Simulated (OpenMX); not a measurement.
# ZrSe2 (P-3m1) in OpenMX: a series of runs

One crystal, ZrSe2, is run at these levels: PBE; tasks: band structure.

Everything below comes from runs of OpenMX 3.8.5. Logs are shortened: lines on timing, memory, paths and dates and some standing lists are left out, and cuts for length are marked.

**The experiment to reproduce.**

“Stress-Tuned Optical Transitions in Layered 1T-MX2 (M= Hf, Zr, Sn; X= S, Se) Crystals”, 2022, arxiv:2210.12074 quotes, for a bulk crystal of ZrSe2: band gap 1.2 eV (indirect).

The results are compared with them further down.

## 1. The crystal as given

It takes space group P-3m1 (No. 164, trigonal). Conventional cell: a = 3.798 Å, b = 3.798 Å, c = 6.192 Å, α = 90.00°, β = 90.00°, γ = 120.00°. Around Zr (site symmetry -3m) lie 6 Se at 2.68 Å. Se (site symmetry 3m) is surrounded by 3 Zr at 2.68 Å.

## 2. Band structure, PBE

The input, ZrSe2.dat:

```
System.CurrrentDirectory             ./
System.Name                          ZrSe2
DATA.PATH                            ./DFT_DATA13
level.of.stdout                      1
level.of.fileout                     1
Species.Number                       2
<Definition.of.Atomic.Species
  Zr  Zr7.0-s3p2d2           Zr_PBE13
  Se  Se7.0-s3p2d2           Se_PBE13
Definition.of.Atomic.Species>

Atoms.Number                         3
Atoms.SpeciesAndCoordinates.Unit     FRAC
<Atoms.SpeciesAndCoordinates
    1  Zr    0.0000000000    0.0000000000    0.0000000000   6.000  6.000
    2  Se    0.6666666667    0.3333333333    0.7500000000   3.000  3.000
    3  Se    0.3333333333    0.6666666667    0.2500000000   3.000  3.000
Atoms.SpeciesAndCoordinates>

Atoms.UnitVectors.Unit               Ang
<Atoms.UnitVectors
     3.7980000000    0.0000000000    0.0000000000
    -1.8990000000    3.2891644836    0.0000000000
     0.0000000000    0.0000000000    6.1920000000
Atoms.UnitVectors>

scf.XcType                           GGA-PBE
scf.SpinPolarization                 off
scf.ElectronicTemperature            580.226
scf.energycutoff                     400.0
scf.maxIter                          100
scf.EigenvalueSolver                 band
scf.Kgrid                            9 9 5
scf.Mixing.Type                      rmm-diisk
scf.Init.Mixing.Weight               0.05
scf.Min.Mixing.Weight                0.001
scf.Max.Mixing.Weight                0.3
scf.Mixing.History                   25
scf.Mixing.StartPulay                8
scf.criterion                        1.0e-8
scf.stress.tensor                    on
MD.Type                              nomd
Band.dispersion                      on
Band.Nkpath                          9
<Band.kpath
    9   0.000000  0.000000  0.000000    0.500000  0.000000  0.000000  G M
    5   0.500000  0.000000  0.000000    0.333333  0.333333  0.000000  M K
   10   0.333333  0.333333  0.000000    0.000000  0.000000  0.000000  K G
    5   0.000000  0.000000  0.000000    0.000000  0.000000  0.500000  G A
    9   0.000000  0.000000  0.500000    0.500000  0.000000  0.500000  A L
    5   0.500000  0.000000  0.500000    0.333333  0.333333  0.500000  L H
   10   0.333333  0.333333  0.500000    0.000000  0.000000  0.500000  H A
    5   0.500000  0.000000  0.500000    0.500000  0.000000  0.000000  L M
    5   0.333333  0.333333  0.000000    0.333333  0.333333  0.500000  K H
Band.kpath>
```

Potentials or basis: OpenMX 2013 PBE set, Zr7.0-s3p2d2, Se7.0-s3p2d2, grid cutoff 400 Ry.

Run with:

```console
$ openmx ZrSe2.dat -nt 1 > ZrSe2.std
```

ZrSe2.out:

```text
Required cutoff energy (Ryd) for 3D-grids = 400.0000
      Used cutoff energy (Ryd) for 3D-grids = 408.7435, 408.7435, 405.4737
  Num. of grids of a-, b-, and c-axes = 40, 40, 75

  Num.Grid1.    40
  Num.Grid2.    40
  Num.Grid3.    75

  Cell_Volume =    521.997000537409 (Bohr^3)
  GridVol     =      0.004349975004 (Bohr^3)
  Cell vectors (bohr) of the grid cell (gtv)
    gtv_a =  0.179429482616,  0.000000000000,  0.000000000000
    gtv_b = -0.089714741308,  0.155390490134,  0.000000000000
    gtv_c =  0.000000000000,  0.000000000000,  0.156015777617
    |gtv_a| =  0.179429482616
    |gtv_b| =  0.179429482617
    |gtv_c| =  0.156015777617

***********************************************************

***********************************************************
                  SCF history at MD= 1
***********************************************************

   SCF=   1  NormRD=  1.000000000000  Uele= -17.215300852130
   SCF=   2  NormRD=  1.102523329804  Uele= -17.276892842963
   SCF=   3  NormRD=  1.052018222468  Uele= -17.290579183370
   SCF=   4  NormRD=  0.538684408925  Uele= -17.437575962475
   SCF=   5  NormRD=  0.326458841907  Uele= -17.483792962368
   SCF=   6  NormRD=  0.227693085846  Uele= -17.480111863698
   SCF=   7  NormRD=  0.161855691593  Uele= -17.473842658267
   SCF=   8  NormRD=  0.116038112911  Uele= -17.469212025640
   SCF=   9  NormRD=  0.008417961482  Uele= -17.460787704540
   SCF=  10  NormRD=  0.015713818734  Uele= -17.452015820375
   SCF=  11  NormRD=  0.001109672626  Uele= -17.456691847007
   SCF=  12  NormRD=  0.000083520627  Uele= -17.456516952435
   SCF=  13  NormRD=  0.000012164696  Uele= -17.456483829240
   SCF=  14  NormRD=  0.000000438908  Uele= -17.456486990138
   SCF=  15  NormRD=  0.000000215124  Uele= -17.456486889523
   SCF=  16  NormRD=  0.000000018251  Uele= -17.456486880025

***********************************************************
        Total energy (Hartree) at MD = 1
***********************************************************

  Uele.        -17.456486880025

  Ukin.         20.697373418303
  UH0.        -684.103363122737
  UH1.           0.015096479331
  Una.         -36.567280349905
  Unl.          12.424083509251
  Uxc0.         -6.619150403987
  Uxc1.         -6.619150403987
  Ucore.       632.239620332873
  Uhub.          0.000000000000
  Ucs.           0.000000000000
  Uzs.           0.000000000000
  Uzo.           0.000000000000
  Uef.           0.000000000000
  UvdW           0.000000000000
  Utot.        -68.532770540857

  Note:
[... 19 lines left out ...]
  (see also PRB 72, 045121(2005) for the energy contributions)

  Chemical potential (Hartree)      -0.193372158620

***********************************************************
           Eigenvalues (Hartree) of SCF KS-eq.
***********************************************************

   Chemical Potential (Hatree) =  -0.19337215861981
   Number of States            =  24.00000000000004
   Eigenvalues
              Up-spin           Down-spin

   kloop=0
   k1=  -0.44444 k2=  -0.44445 k3=  -0.40000

    1   -2.01912780002884  -2.01912780002884
    2   -1.21800467586834  -1.21800467586834
    3   -1.21398006745270  -1.21398006745270
    4   -1.21362001423775  -1.21362001423775
    5   -0.65125386501107  -0.65125386501107
    6   -0.63673071179004  -0.63673071179004
[... 10 lines left out ...]
   17    0.00162102891509   0.00162102891509
   18    0.01709315472354   0.01709315472354
   [... 39 higher levels ...]

   kloop=1
   k1=  -0.44444 k2=  -0.44445 k3=  -0.20000

    1   -2.01912878438688  -2.01912878438688
    2   -1.21800552049162  -1.21800552049162
    3   -1.21397918338261  -1.21397918338261
    4   -1.21361820681845  -1.21361820681845
    5   -0.64971029689652  -0.64971029689652
    6   -0.63859051994116  -0.63859051994116
[... 10 lines left out ...]
   17   -0.01522497497419  -0.01522497497419
   18    0.03811803633181   0.03811803633181
   [... 39 higher levels ...]

   [... 200 further k-points ...]

   kloop=202
   k1=   0.00000 k2=  -0.00000 k3=   0.00000

    1   -2.01965170557716  -2.01965170557716
    2   -1.21559737072736  -1.21559737072736
    3   -1.21175747980016  -1.21175747980016
    4   -1.21172602047921  -1.21172602047921
    5   -0.68636151609582  -0.68636151609582
    6   -0.63960592275703  -0.63960592275703
[... 10 lines left out ...]
   17   -0.04240804052748  -0.04240804052748
   18   -0.00585096597829  -0.00585096597829
   [... 39 higher levels ...]

***********************************************************
                   Mulliken populations
***********************************************************

  Total spin moment (muB)   0.000000000

                    Up spin      Down spin     Sum           Diff
      1   Zr      5.617518040  5.617518040  11.235036081   0.000000000
      2   Se      3.191240980  3.191240980   6.382481960   0.000000000
      3   Se      3.191240980  3.191240980   6.382481960   0.000000000

 Sum of MulP: up   =    12.00000 down          =    12.00000
              total=    24.00000 ideal(neutral)=    24.00000

  Decomposed Mulliken populations

    1   Zr          Up spin      Down spin     Sum           Diff
            multiple
  s           0    0.997569849  0.997569849   1.995139698   0.000000000
   sum over m      0.997569849  0.997569849   1.995139698   0.000000000
  s           1    0.181690540  0.181690540   0.363381079   0.000000000
   sum over m      0.181690540  0.181690540   0.363381079   0.000000000
  s           2    0.000562082  0.000562082   0.001124164   0.000000000
   sum over m      0.000562082  0.000562082   0.001124164   0.000000000
   sum over m+mul  1.179822470  1.179822470   2.359644941   0.000000000
  px          0    0.993804897  0.993804897   1.987609794   0.000000000
  py          0    0.993819313  0.993819313   1.987638627   0.000000000
  pz          0    0.994009179  0.994009179   1.988018358   0.000000000
   sum over m      2.981633389  2.981633389   5.963266779   0.000000000
  px          1    0.098659808  0.098659808   0.197319616   0.000000000
  py          1    0.098706751  0.098706751   0.197413503   0.000000000
  pz          1    0.103296030  0.103296030   0.206592060   0.000000000
   sum over m      0.300662589  0.300662589   0.601325179   0.000000000
   sum over m+mul  3.282295979  3.282295979   6.564591957   0.000000000
  d3z^2-r^2   0    0.166826819  0.166826819   0.333653639   0.000000000
  dx^2-y^2    0    0.231873930  0.231873930   0.463747859   0.000000000
  dxy         0    0.232312530  0.232312530   0.464625060   0.000000000
  dxz         0    0.281215760  0.281215760   0.562431521   0.000000000
  dyz         0    0.281205449  0.281205449   0.562410898   0.000000000
   sum over m      1.193434489  1.193434489   2.386868977   0.000000000
  d3z^2-r^2   1   -0.011802305 -0.011802305  -0.023604610   0.000000000
  dx^2-y^2    1   -0.008410126 -0.008410126  -0.016820251   0.000000000
  dxy         1   -0.008413503 -0.008413503  -0.016827006   0.000000000
  dxz         1   -0.004705864 -0.004705864  -0.009411728   0.000000000
  dyz         1   -0.004703099 -0.004703099  -0.009406198   0.000000000
   sum over m     -0.038034897 -0.038034897  -0.076069795   0.000000000
   sum over m+mul  1.155399591  1.155399591   2.310799183   0.000000000

    2   Se          Up spin      Down spin     Sum           Diff
            multiple
  s           0    0.964618677  0.964618677   1.929237353   0.000000000
   sum over m      0.964618677  0.964618677   1.929237353   0.000000000
  s           1    0.007608183  0.007608183   0.015216366   0.000000000
   sum over m      0.007608183  0.007608183   0.015216366   0.000000000
  s           2    0.000104843  0.000104843   0.000209686   0.000000000
   sum over m      0.000104843  0.000104843   0.000209686   0.000000000
   sum over m+mul  0.972331703  0.972331703   1.944663406   0.000000000
  px          0    0.711862740  0.711862740   1.423725480   0.000000000
  py          0    0.711894278  0.711894278   1.423788557   0.000000000
  pz          0    0.726864524  0.726864524   1.453729047   0.000000000
   sum over m      2.150621542  2.150621542   4.301243084   0.000000000
  px          1    0.004610038  0.004610038   0.009220077   0.000000000
  py          1    0.004600936  0.004600936   0.009201872   0.000000000
  pz          1    0.006877246  0.006877246   0.013754493   0.000000000
   sum over m      0.016088221  0.016088221   0.032176442   0.000000000
   sum over m+mul  2.166709763  2.166709763   4.333419526   0.000000000
  d3z^2-r^2   0    0.013081643  0.013081643   0.026163287   0.000000000
  dx^2-y^2    0    0.009083995  0.009083995   0.018167990   0.000000000
  dxy         0    0.009096324  0.009096324   0.018192647   0.000000000
  dxz         0    0.011208254  0.011208254   0.022416509   0.000000000
  dyz         0    0.011202355  0.011202355   0.022404711   0.000000000
   sum over m      0.053672572  0.053672572   0.107345144   0.000000000
  d3z^2-r^2   1   -0.000152086 -0.000152086  -0.000304173   0.000000000
  dx^2-y^2    1   -0.002187308 -0.002187308  -0.004374616   0.000000000
  dxy         1   -0.002183181 -0.002183181  -0.004366361   0.000000000
  dxz         1    0.001522834  0.001522834   0.003045668   0.000000000
  dyz         1    0.001526683  0.001526683   0.003053365   0.000000000
   sum over m     -0.001473058 -0.001473058  -0.002946117   0.000000000
   sum over m+mul  0.052199514  0.052199514   0.104399027   0.000000000

    3   Se          Up spin      Down spin     Sum           Diff
            multiple
  s           0    0.964618677  0.964618677   1.929237353   0.000000000
   sum over m      0.964618677  0.964618677   1.929237353   0.000000000
  s           1    0.007608183  0.007608183   0.015216366   0.000000000
   sum over m      0.007608183  0.007608183   0.015216366   0.000000000
  s           2    0.000104843  0.000104843   0.000209686   0.000000000
   sum over m      0.000104843  0.000104843   0.000209686   0.000000000
   sum over m+mul  0.972331703  0.972331703   1.944663406   0.000000000
  px          0    0.711862740  0.711862740   1.423725480   0.000000000
  py          0    0.711894278  0.711894278   1.423788557   0.000000000
  pz          0    0.726864524  0.726864524   1.453729047   0.000000000
   sum over m      2.150621542  2.150621542   4.301243084   0.000000000
  px          1    0.004610038  0.004610038   0.009220077   0.000000000
  py          1    0.004600936  0.004600936   0.009201872   0.000000000
  pz          1    0.006877246  0.006877246   0.013754493   0.000000000
   sum over m      0.016088221  0.016088221   0.032176442   0.000000000
   sum over m+mul  2.166709763  2.166709763   4.333419526   0.000000000
  d3z^2-r^2   0    0.013081643  0.013081643   0.026163287   0.000000000
  dx^2-y^2    0    0.009083995  0.009083995   0.018167990   0.000000000
  dxy         0    0.009096324  0.009096324   0.018192647   0.000000000
  dxz         0    0.011208254  0.011208254   0.022416509   0.000000000
  dyz         0    0.011202355  0.011202355   0.022404711   0.000000000
   sum over m      0.053672572  0.053672572   0.107345144   0.000000000
  d3z^2-r^2   1   -0.000152086 -0.000152086  -0.000304173   0.000000000
  dx^2-y^2    1   -0.002187308 -0.002187308  -0.004374616   0.000000000
  dxy         1   -0.002183181 -0.002183181  -0.004366361   0.000000000
  dxz         1    0.001522834  0.001522834   0.003045668   0.000000000
  dyz         1    0.001526683  0.001526683   0.003053365   0.000000000
   sum over m     -0.001473058 -0.001473058  -0.002946117   0.000000000
   sum over m+mul  0.052199514  0.052199514   0.104399027   0.000000000

***********************************************************
       xyz-coordinates (Ang) and forces (Hartree/Bohr)
***********************************************************

<coordinates.forces
  3
    1    Zr     0.00000   0.00000   0.00000   0.000000000043  0.000000000000  0.000000000001
    2    Se     1.89900   1.09639   4.64400  -0.000065013667  0.000070617980 -0.012211751175
    3    Se    -0.00000   2.19278   1.54800   0.000065013625 -0.000070617980  0.012211751175
coordinates.forces>

***********************************************************
       Fractional coordinates of the final structure
***********************************************************

     1     Zr     0.00000000000000   0.00000000000000   0.00000000000000
     2     Se     0.66666666670000   0.33333333330000   0.75000000000000
     3     Se     0.33333333330000   0.66666666670000   0.25000000000000
```

It took 86 s on 1 thread of Arm Neoverse V2, shared host; peak memory 0.84 GiB.

What came out:

```yaml
Free_energy: -1864.8726 eV
Pressure: 3.2 GPa
Largest_force: 0.628 eV/Å
Band_gap_on_the_k_mesh: 0.27 eV, indirect (least direct gap 0.90 eV)
Band_gap_along_the_path: 0.24 eV, indirect (least direct gap 0.90 eV)
Mulliken_charges: Zr +0.76; Se -0.38 e
```

Forces on the atoms (eV/Å):
```
Zr   0.000  0.000  0.000
Se  -0.003  0.004 -0.628
Se   0.003 -0.004  0.628
```

Levels at the corners of the path, in eV from the valence-band top:
```tsv
point	band 8	band 9	band 10	band 11	band 12	band 13	band 14	band 15	band 16	band 17
Γ	-2.86	-2.85	-0.08	-0.08	0.00	0.90	0.91	1.46	4.22	4.22
M	-3.03	-2.78	-2.63	-2.19	-1.43	0.43	2.37	2.72	4.83	4.97
K	-3.67	-3.67	-2.40	-2.40	-1.85	1.58	2.48	2.49	4.05	4.05
Γ	-2.86	-2.85	-0.08	-0.08	0.00	0.90	0.91	1.46	4.22	4.22
A	-2.81	-2.81	-2.05	-0.25	-0.25	0.87	0.88	1.83	4.63	4.64
L	-3.69	-2.80	-2.63	-1.13	-1.04	0.24	2.36	2.70	4.40	5.30
H	-3.83	-3.46	-2.47	-2.09	-2.09	1.64	2.10	2.10	4.85	4.86
A|L	-2.81	-2.81	-2.05	-0.25	-0.25	0.87	0.88	1.83	4.63	4.64
M|K	-3.03	-2.78	-2.63	-2.19	-1.43	0.43	2.37	2.72	4.83	4.97
H	-3.83	-3.46	-2.47	-2.09	-2.09	1.64	2.10	2.10	4.85	4.86
```

Caveat: Mulliken charges move with the basis; this functional lacks dispersion, which binds the layers, so the pressure and a relaxed spacing across them are unreliable; the basis of atomic orbitals isn't converged, which shifts pressures, moduli and gaps.

(Part 1 of 2 ends here.)
